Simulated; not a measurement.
The system is TaNi3.

```
CELL_PARAMETERS angstrom
-1.81350 1.81350 3.72750
1.81350 -1.81350 3.72750
1.81350 1.81350 -3.72750
ATOMIC_POSITIONS crystal
Ta 0.00000 0.00000 0.00000
Ni 0.50000 0.50000 0.00000
Ni 0.25000 0.75000 0.50000
Ni 0.75000 0.25000 0.50000
```

Base run:

| Item | Value |
| --- | --- |
| Program | unnamed code |
| Functional | PBE |
| Potentials or basis | built-in PAW |
| Cutoff | 420 eV (not typed: the program's choice for these potentials) |
| k mesh | 9 × 9 × 9 |
| Occupations | fermi-dirac, width 0.05 eV |
| Spin | collinear spin, ferromagnetic start |
| Starting moments | [0.0, 0.5, 0.5, 0.5] μB |
| Fixed moment | 1.5 μB |

Its results: pressure 4.8 GPa; site moments Ta +0.20; Ni +0.40, +0.36 μB.

Task: The run is repeated on the same cell with these changes: fixed moment from 1.5 μB to 6 μB; moments at the start from [0.0, 0.5, 0.5, 0.5] to [0.0, 2.0, 2.0, 2.0]. What comes out?

Result: Pressure 25.3 GPa; site moments Ta +1.05; Ni +1.39, +1.32 μB.

Caveats: the total moment is fixed, so each spin has its own Fermi level; the thresholds are loose for stress.

Timing: of two timed runs behind this (PBE single point; inputs of 4 atoms), the shorter took 13 s of wall time and the longer 15 s, on 2 threads of Arm Neoverse V1. The hosts were shared with other jobs. The program was a development build.
